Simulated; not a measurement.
## HoNi2B2C: relaxation of the atoms with PBE

HoNi2B2C:

```xyz
6
Lattice="-1.8355 1.8355 5.1915 1.8355 -1.8355 5.1915 1.8355 1.8355 -5.1915" Properties=species:S:1:pos:R:3 pbc="T T T"
Ho    0.0000    0.0000    0.0000
Ni    1.8355    0.0000    2.5957
Ni    0.0000    1.8355    2.5957
C     0.0000    0.0000    5.1915
B     0.0000    0.0000    6.6816
B     0.0000    0.0000    3.7013
```

The cell is a database's computed one.

The cell isn't the ideal one: strained by +4 %.

```yaml
Program: an electronic-structure code
Task: relaxation of the atoms
Functional: PBE
Potentials_or_basis: built-in PAW
Cutoff: "420 eV (not typed: the program's choice for these potentials)"
k_mesh: 8 × 8 × 8
Occupations: fermi-dirac, width 0.05 eV
Spin: collinear spin, ferromagnetic start
Starting_moments: "[4.0, 1.0, 1.0, 0.0, 0.0, 0.0] μB"
```

* Energy gained by relaxing: 0.7 meV/atom
* Ionic steps: 4
* Pressure after relaxing: -10.3 GPa
* Band gap on the k mesh: none (metal or under the smearing width)
* Net moment: 3.72 μB per cell
* Absolute moment: 3.78 μB per cell
* Site moments: Ho +3.65; Ni +0.03; C -0.00; B -0.00 μB

Stress tensor (GPa, compression positive):
```
-11.28   0.00   0.00
  0.00 -11.28   0.00
  0.00   0.00  -8.44
```

The path:
| step | energy change (eV) | largest force (eV/Å) |
| --- | --- | --- |
| 1 | 0.0000 | 0.3252 |
| 2 | -0.0026 | 0.1878 |
| 3 | -0.0039 | 0.0056 |
| 4 | -0.0039 | 0.0057 |

Final structure:
```cif
data_structure
_symmetry_space_group_name_H-M 'P 1'
_symmetry_Int_Tables_number 1
_cell_length_a 5.8043
_cell_length_b 5.8043
_cell_length_c 5.8043
_cell_angle_alpha 143.129
_cell_angle_beta 143.129
_cell_angle_gamma 53.132
_cell_volume 69.96
loop_
_atom_site_label
_atom_site_type_symbol
_atom_site_fract_x
_atom_site_fract_y
_atom_site_fract_z
_atom_site_occupancy
Ho1 Ho 0.00000 0.00000 0.00000 1
Ni1 Ni 0.25000 0.75000 0.50000 1
Ni2 Ni 0.75000 0.25000 0.50000 1
C1 C 0.50000 0.50000 0.00000 1
B1 B 0.64468 0.64468 0.00000 1
B2 B 0.35532 0.35532 0.00000 1
```

Levels at points of the mesh, in eV from the Fermi level:
Spin up:
```
              k point  band 32  band 33  band 34  band 35  band 36  band 37  band 38  band 39
   (0.00, 0.00, 0.00)    -0.83    -0.83    -0.68    -0.68    -0.60     0.09     0.66     3.95
  (0.00, 0.00, -0.50)    -1.83    -1.37    -1.36    -1.35    -0.84    -0.08     1.69     3.92
  (0.00, -0.50, 0.00)    -1.96    -1.87    -1.76    -1.46     0.97     1.74     2.55     3.55
(-0.50, -0.50, -0.50)    -1.16    -1.16    -1.14    -0.60     0.81     2.40     2.40     2.77
```
Spin down:
```tsv
k point	band 27	band 28	band 29	band 30	band 31	band 32	band 33	band 34	band 35	band 36
(0.00, 0.00, 0.00)	-0.77	-0.77	-0.75	-0.64	-0.64	-0.53	0.28	0.32	0.56	0.56
(0.00, 0.00, -0.50)	-1.35	-1.29	-1.13	-0.92	-0.69	-0.68	-0.01	0.06	0.11	0.36
(0.00, -0.50, 0.00)	-1.72	-1.40	-0.89	-0.81	-0.76	0.00	0.15	0.28	0.61	1.25
(-0.50, -0.50, -0.50)	-1.12	-0.74	-0.73	-0.73	-0.53	0.12	0.12	0.35	0.56	1.02
```

Wall time 2.3 min on 2 threads of Intel(R) Xeon(R) Processor @ 2.70GHz, on a shared host, peak memory 0.63 GiB.

Caveat: the magnetic or orbital state may not be the lowest; spin-orbit coupling is left out, which moves the levels of the heavy elements; without U or exact exchange the f levels are misplaced, which can close gaps and shift moments and volumes; the thresholds are loose for stress. The state reached can hang on the start; a lower one may exist.
